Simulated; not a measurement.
# Calculated Ta-181 nuclear quadrupole resonance for TaHO3

Cell: a Materials Project structure (computed, not necessarily an observed phase).

Space group I4_1/amd:1 (No. 141); a = 7.7552, c = 10.2359 Å.

```
site  Wyckoff  site symmetry       x       y       z
  Ta       8c          .2/m.  0.7500  0.5000  0.3750
   H       8e           2mm.  0.0000  0.0000  0.6989
  O9       8e           2mm.  0.0000  0.0000  0.7939
 O10      16g            ..2  0.6753  0.3247  0.5000
```

One atom of each set is listed; the run and its k-mesh use a cell of 20 atoms with edges of 7.50, 7.50, 7.50 Å.

All values are calculated (DFT, PBE, plane waves and PAW, with spin–orbit coupling, 420 eV cutoff, Γ-centred 4×4×4 k-points, Fermi–Dirac smearing 0.02 eV), not measured.

Ta-181: I = 7/2, Q = 3170 mb (year-2017 value). Static lattice, zero field.

Task: At which frequencies do the Ta-181 NQR lines lie?

Result: For I = 7/2 and η = 0 the lines are |C_Q|/14 times 1, 2 and 3; η shifts the lowest up most.

| site | atoms | V_zz (10²¹ V/m²) | C_Q (MHz) | η | line frequencies (MHz) |
| --- | --- | --- | --- | --- | --- |
| Ta | 4 | 49.1 | 3762 | 0.13 | 283.6, 532.9, 805.0 |

With these PAW files V_zz is typically within 2 to 3 % of all-electron values, but misses above 10 % occur on Ta.

Cost: the run behind this (20 atoms in its input) took 2.6 min of wall time on one thread of Intel Xeon Platinum 8488C (Sapphire Rapids). Launch command: `dft run input.yaml --threads 1 --pin off --max-ram 2560MiB --backend cpu --events-out ev --progress --plain --runs-dir out`. The host was shared, so the time is rough. The program was a development build.
